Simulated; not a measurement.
Input and command of a plane-wave DFT calculation:

```yaml
crystal:
  lattice:
    - [6.3931260422, 0.0, 0.0]
    - [0.0, 5.2085710337, 0.0]
    - [0.0, 0.0, 27.9809935044]
  atoms:
    - { symbol: Ga, position: [0.5, 0.0008110331, 0.3382223872] }
    - { symbol: Ga, position: [0.0, 0.0008110331, 0.3382223872] }
    - { symbol: "N", position: [0.5, 0.6241889669, 0.3382223872] }
    - { symbol: "N", position: [0.0, 0.6241889669, 0.3382223872] }
    - { symbol: Ga, position: [0.75, 0.5008110331, 0.3712007823] }
    - { symbol: Ga, position: [0.25, 0.5008110331, 0.3712007823] }
    - { symbol: "N", position: [0.75, 0.1241889669, 0.3712007823] }
    - { symbol: "N", position: [0.25, 0.1241889669, 0.3712007823] }
    - { symbol: Ga, position: [0.75, 0.0008110331, 0.4371575727] }
    - { symbol: Ga, position: [0.25, 0.0008110331, 0.4371575727] }
    - { symbol: "N", position: [0.75, 0.6241889669, 0.4371575727] }
    - { symbol: "N", position: [0.25, 0.6241889669, 0.4371575727] }
    - { symbol: Ga, position: [0.0, 0.4982176619, 0.4704798052] }
    - { symbol: Ga, position: [0.5, 0.4982616904, 0.470145599] }
    - { symbol: "N", position: [0.0, 0.1224849457, 0.4703563497] }
    - { symbol: "N", position: [0.5, 0.1227649136, 0.4705462692] }
    - { symbol: Ga, position: [0.0, -0.0005843123, 0.5365915502] }
    - { symbol: Ga, position: [0.5, -0.0021205392, 0.5364429963] }
    - { symbol: "N", position: [0.0, 0.6246352531, 0.537049771] }
    - { symbol: "N", position: [0.5, 0.6244775346, 0.5361039271] }
    - { symbol: Ga, position: [0.2510224356, 0.5012840771, 0.5692470394] }
    - { symbol: Ga, position: [0.7489775644, 0.5012840771, 0.5692470394] }
    - { symbol: "N", position: [0.2518160083, 0.1305690098, 0.5663258338] }
    - { symbol: "N", position: [0.7481839917, 0.1305690098, 0.5663258338] }
    - { symbol: H, position: [0.5, 0.09650622, 0.2846403046] }
    - { symbol: H, position: [0.0, 0.0966536053, 0.2846546526] }
    - { symbol: H, position: [0.5, 0.5568798068, 0.3038329467] }
    - { symbol: H, position: [0.0, 0.5570294033, 0.3038226292] }
    - { symbol: Cl, position: [0.2771426172, 0.5978965678, 0.6464657122], spin: 0.28 }
    - { symbol: Cl, position: [0.7228573828, 0.5978965678, 0.6464657122], spin: 0.28 }
    - { symbol: H, position: [0.2263673588, 0.0663411277, 0.601139507] }
    - { symbol: H, position: [0.7736326412, 0.0663411277, 0.601139507] }
    - { symbol: F, position: [0.0, 0.9603916694, 0.6339044898], spin: 0.3 }
basis:
  ecutwfc: 420
kpoints:
  mp_grid: { grid: [3, 3, 1] }
hamiltonian:
  xc: pbe
  dispersion: d3bj
scf:
  occupations: { method: gaussian, width: 0.05 }
output:
  forces: true
  eigenvalues: true
  populations: true
  write_density: true
  volumetric_format: npy
magnetization:
  spin_polarized: true
efield:
  axis: 3
  dipole_correction: true
  ramp_width: 0.04
```

```bash
dft run input.yaml --threads 8 --pin off --max-ram 20480MiB --backend cpu --events-out ev --progress --plain --runs-dir out
```

Processor: Arm Neoverse V2, 8 threads, on a host shared with other jobs.

Question: How long does it run, and how much memory does it take?

Answer: About 44 s on 8 threads of Arm Neoverse V2, with other jobs on the host, peak memory 4.6 GiB. It solves 155 bands at 4 k points (the mesh reduced by the symmetry that the task leaves, which can be less than the crystal's) with about 18265 plane waves, in 19 SCF iterations.
